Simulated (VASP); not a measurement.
# GaSb: energy along a vibration (SMASS = -2)

GaSb, Imm2 (no. 44), 2 atoms in the cell. LDA, energy along a line of displacements; PAW potentials Sb, Ga_d (LDA set).

Mode: optical mode at Gamma along x; Step along the mode (Å): 0.01.

## Input

INCAR:
```
ALGO     = Normal         # electronic algorithm
EDIFF    = 1E-8           # SCF threshold, eV
ENCUT    = 430            # plane-wave cutoff, eV
GGA      = CA             # functional
IBRION   = 0              # ionic algorithm
ISMEAR   = 0              # smearing method
ISYM     = 0            
KPAR     = 2            
LASPH    = T              # aspherical terms in the spheres
LCHARG   = F              # write CHGCAR
LREAL    = F              # projectors in reciprocal space
LWAVE    = F              # write WAVECAR
NELMIN   = 4            
NSW      = 9              # ionic steps
POTIM    = 1              # step
PREC     = Accurate       # precision mode
SIGMA    = 0.03           # smearing width, eV
SMASS    = -2            
```

KPOINTS:
```
Automatic mesh
0
Gamma
  7 7 7
  0 0 0
```

POSCAR:
```
GaSb
1.0
    0.0000000000      3.0590000000      3.0590000000
    3.0590000000      0.0000000000      3.0590000000
    3.0590000000      3.0590000000      0.0000000000
Sb Ga
1 1
Direct
    0.2523806544      0.2476193456      0.2476193456
   -0.0041574299      0.0041574299      0.0041574299

    0.0036412110   0.0000000000   0.0000000000
   -0.0063587890   0.0000000000   0.0000000000
```

Commands:
```
cat potpaw_LDA.64/Sb/POTCAR potpaw_LDA.64/Ga_d/POTCAR > POTCAR
mpirun -np 2 vasp_std > vasp.out
```

## Result

- Harmonic frequency (THz, negative if unstable): 6.12
- Force constant (eV/Å²): 6.80

Energy along the mode:

| Displacement (Å) | Energy (meV) |
|---|---|
| -0.040 | 5.719 |
| -0.030 | 3.146 |
| -0.020 | 1.350 |
| -0.010 | 0.319 |
| 0.000 | 0.000 |
| 0.010 | 0.319 |
| 0.020 | 1.350 |
| 0.030 | 3.146 |
| 0.040 | 5.719 |

OSZICAR:
```
N       E                     dE             d eps       ncg     rms          rms(c)
DAV:   1     0.719863053661E+02    0.71986E+02   -0.80450E+03  4496   0.151E+03
DAV:   2    -0.350109198473E+01   -0.75487E+02   -0.73295E+02  5002   0.283E+02
DAV:   3    -0.867279603774E+01   -0.51717E+01   -0.51392E+01  5622   0.689E+01
DAV:   4    -0.876317167601E+01   -0.90376E-01   -0.90349E-01  5239   0.103E+01
DAV:   5    -0.876558728284E+01   -0.24156E-02   -0.24156E-02  5782   0.143E+00    0.329E+00
DAV:   6    -0.867869217226E+01    0.86895E-01   -0.84358E-02  6007   0.508E+00    0.192E+00
DAV:   7    -0.864400131189E+01    0.34691E-01   -0.59630E-02  5012   0.209E+00    0.298E-01
DAV:   8    -0.864364659085E+01    0.35472E-03   -0.49040E-03  5508   0.100E+00    0.859E-02
DAV:   9    -0.864372530294E+01   -0.78712E-04   -0.35822E-04  5031   0.182E-01    0.327E-02
DAV:  10    -0.864372244066E+01    0.28623E-05   -0.17687E-05  5492   0.372E-02    0.113E-02
DAV:  11    -0.864372590672E+01   -0.34661E-05   -0.40786E-06  4940   0.210E-02    0.405E-03
DAV:  12    -0.864372589750E+01    0.92168E-08   -0.17630E-07  4892   0.376E-03    0.878E-04
[... left out ...]
      7 T=  1777. E= -.84183500E+01 F= -.86480951E+01 E0= -.86480748E+01  EK= 0.22975E+00 SP= 0.00E+00 SK= 0.00E+00
      8 T=  1777. E= -.84165539E+01 F= -.86462990E+01 E0= -.86462922E+01  EK= 0.22975E+00 SP= 0.00E+00 SK= 0.00E+00
[... last step whole ...]
       N       E                     dE             d eps       ncg     rms          rms(c)
DAV:   1    -0.864372604909E+01    0.25730E-02   -0.72659E-04  5508   0.504E-01    0.892E-04
DAV:   2    -0.864372597396E+01    0.75131E-07   -0.15752E-07  5787   0.395E-03    0.488E-04
DAV:   3    -0.864372596503E+01    0.89294E-08   -0.24349E-08  4651   0.121E-03    0.903E-05
DAV:   4    -0.864372596539E+01   -0.35561E-09   -0.29910E-09  2246   0.498E-04
      9 T=  1777. E= -.84139808E+01 F= -.86437260E+01 E0= -.86437244E+01  EK= 0.22975E+00 SP= 0.00E+00 SK= 0.00E+00
```

Limits: NELMIN = 4 forces that many electronic steps, so a loose EDIFF looks better here than it is.

VASP 6.6.1 took 80 s on 2 cores (Intel Xeon 6975P-C (Granite Rapids)), a shared host.
